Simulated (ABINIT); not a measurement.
The system is LaS.

```
La S
1.0
     0.00000    2.92700    2.92700
     2.92700    0.00000    2.92700
     2.92700    2.92700    0.00000
La S
1 1
Cartesian
  0.0000 0.0000 0.0000
  2.9270 2.9270 2.9270
```

Program: ABINIT 10.8.3 (patched build). Alike in all runs: level LDA; potentials or basis JTH PAW LDA v2.0; no spin polarisation; cell as given; cutoff (eV) 680; smearing fermi-dirac 0.05 eV. Hardware: 1 thread of Arm Neoverse V2, on a shared host.

Problem. Order these runs on this cell by their wall time, lowest first.
A. task single point; k mesh 6 × 6 × 6; mesh quality not flagged
B. task band structure; k mesh 8 × 8 × 8; mesh quality not flagged
C. task single point; k mesh 3 × 3 × 3; mesh quality coarse

Solution. C (5.2 s), A (16 s), B (85 s).

Caveats: some runs use coarse meshes.

Not every run made on this cell is shown here.
